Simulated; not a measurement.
A crystal relaxed with r2SCAN has space group Pnma (No. 62) and a = 6.089 Å, b = 8.526 Å, c = 5.884 Å.

```csv
atom,site,x,y,z
Xx,4c,0.4510,0.2500,0.9843
Y,4a,0.0000,0.0000,0.0000
O,8d,0.1938,0.0690,0.6920
O,4c,0.0595,0.2500,0.1296
```

The r2SCAN gap is indirect, 4.97 eV (k = (1/8, 0, 0.302) to Γ), below the direct gap of 5.01 eV at Γ–Z (0.50 of the way from Γ). The HSE06 gap is indirect, 6.31 eV (k = (1/8, 0, 0.302) to Γ–Z (0.50 of the way from Γ)), below the direct gap of 6.33 eV at k = (1/8, 0, 0.302). Meshes: r2SCAN 4×4×4, HSE06 4×2×4. r2SCAN's ε∞ is 4.3, 4.1 and 4.4 along x, y and z.

Q: Which element is Xx?
A. La
B. Sc
C. Lu

A: A. Xx is La: LaYO₃ (Pnma) from a database of computed structures. Around La lie 6 O at 2.37–2.79 Å; around Y lie 6 O at 2.24–2.29 Å; around O lie 2 Y at 2.24–2.26 Å and 2 La at 2.38–2.79 Å; around O lie 2 Y at 2.29 Å and 2 La at 2.37–2.53 Å.

The values are computed, spin-unpolarised, and not measurements.

The runs are scalar-relativistic, without spin-orbit coupling.

Where an edge lies off the special points, it is a point of the mesh or the k point where a search put PBE's edge or least direct gap, reused for the other functionals, whose own edges may lie a little apart.

Coordinates of k points refer to the reciprocal vectors of the primitive cell of the runs.

The meshes of the hybrids are coarse, so their gaps aren't converged to the digits shown.

For a response run the program warns that the ground state's bands aren't all converged, so ε∞ carries an extra error.

Cost: 7 timed runs behind this (inputs of 20 atoms) needed 8.3 s to 4 min of wall time each (median 37 s), on one NVIDIA H100 GPU, with 2 threads of AMD EPYC 7R13 (Zen 3). Among them: r2SCAN single point, 8.3 s; PBE band structure, 8.8 s; PBE relaxation, 22 s; r2SCAN relaxation, 37 s; HSE06 single point, 3.4 min. The times give a sense of scale, and aren't a controlled comparison. The hosts were shared, and the program was a development build.
